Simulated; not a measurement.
# A run on GeSbTe3 that went wrong

Someone meant to compute GeSbTe3 with PBEsol, plane waves and PAW and wrote this input.

```yaml
crystal:
  lattice:
    - [2.1034800504, 1.2144447733, 9.8714625907]
    - [-2.1034800504, 1.2144447733, 9.8714625907]
    - [0.0, -2.4288895466, 9.8714625907]
  atoms:
    - { symbol: Ge, position: [0.597823, 0.597823, 0.597823] }
    - { symbol: Sb, position: [0.3977, 0.3977, 0.3977] }
    - { symbol: Te, position: [0.99836, 0.99836, 0.99836] }
    - { symbol: Te, position: [0.792575, 0.792575, 0.792575] }
    - { symbol: Te, position: [0.213543, 0.213543, 0.213543] }
basis:
  ecutwfc: 110
kpoints:
  mp_grid: { grid: [12, 12, 12] }
hamiltonian:
  xc: pbesol
scf:
  occupations: { method: gaussian, width: 0.1 }
  max_iter: 77
output:
  forces: true
  stress: true
  eigenvalues: true
```

Command:

```bash
dft run input.yaml --threads 1 --pin off --max-ram 2560MiB --backend cpu --events-out ev --progress --plain --runs-dir out
```

From the log (HF is the Harris–Foulkes energy, dr2 the density residual in eV):

```text
Warning: basis.ecutwfc = 110 eV is below the records' recommended 420 eV, and the density's cutoff is lower with it unless basis.ecutrho_ratio is high enough to keep the records' density cutoff: compare with a run at a higher cutoff
basis.fft_grid_basis auto: the FFT boxes are laid along the combinations [[1, 0, -1], [0, 1, -1], [0, 0, 1]] of the cell's own vectors, 4.207, 4.207 and 10.166 Å long. The dense box has 15×15×36 points. Along the cell's own vectors, as sized, it would have 36×36×36, 5.76 times as many. Of the 6 symmetry operations that the crystal satisfies within crystal.symmetry.tolerance (time reversal apart …
Pseudopotential: Ge, paw, valence charge 14, recommended cutoff 420 eV (normal)
Pseudopotential: Sb, paw, valence charge 15, recommended cutoff 420 eV (normal)
Pseudopotential: Te, paw, valence charge 16, recommended cutoff 420 eV (normal)
Crystal: 5 atoms, lattice volume = 151.303 Å³
Basis set: ecut = 110 eV, 419 PW (Γ), FFT grids on a1−a3, a2−a3, a3, exchange–correlation on 30×30×72 points (8 copies of the dense FFT grid, shifted against one another)
Bands: 47, of which v1, the nominal top of the filled ones, is band 39 counted from 1 (38 counted from 0)
Symmetry: 6 space group operations
Space group: R3m (ITA 160), of the structure as read, at distance tolerance 5.3e-5 Å
k-points: 189 of 1728 (time reversal used)
PAW frozen core: Ge, regenerated for the run's functional, and the local potential with it (the file was generated under x = pbe(κ = 0.804, μ = 0.2195), c = pbe(β = 0.0667))
PAW frozen core: Sb, regenerated for the run's functional, and the local potential with it (the file was generated under x = pbe(κ = 0.804, μ = 0.2195), c = pbe(β = 0.0667))
PAW frozen core: Te, regenerated for the run's functional, and the local potential with it (the file was generated under x = pbe(κ = 0.804, μ = 0.2195), c = pbe(β = 0.0667))
Initial density: superposition of atomic densities, corrected by the library's trained network
SCF iter   1: HF=-30596.190359 eV  Δρ=6.81e-1  dr2=4.30e2
SCF iter   2: HF=-30316.165339 eV  Δρ=2.45e-1  dr2=1.06e2
SCF iter   3: HF=-30269.260252 eV  Δρ=8.17e-2  dr2=3.88e1
SCF iter   4: HF=-30262.289438 eV  Δρ=5.00e-2  dr2=1.36e1
   ...
SCF iter  12: HF=-30259.719369 eV  Δρ=2.68e-5  dr2=1.31e-6
SCF iter  13: HF=-30259.719369 eV  Δρ=8.21e-6  dr2=1.39e-7
SCF iter  14: F=-30259.719369 eV  HF=-30259.719369 eV  Δρ=1.96e-6  dr2=2.01e-8
Error: refused after 14 iterations: one_centre_occupation = 2.16e0 (threshold 2.00e0); read on the Sb atom at site 1 (counted from 0), in its partial waves of l = 2. The loop had accepted its state. The figure is how many electrons the atom's PAW partial-wave expansion lays in one spin orbital inside its sphere …
```

**Question.** What is wrong, and how is it cured?

**Answer.** The fault is a cutoff far under the potentials' need. The plane waves can't represent the pseudo-wavefunctions. The cure is the recommended cutoff.

Fix (which also takes the iteration limit of the reference run):

```diff
 basis:
-  ecutwfc: 110
+  ecutwfc: 420
 scf:
-  max_iter: 77
```

Result of the mended run: a pressure of -2.42 GPa, a largest force of 0.202 eV/Å, no gap.

The mended run took 84 s on 1 thread of Oxide Virtual Turin-like Processor (Zen 5), on a shared host, peak memory 1.1 GiB.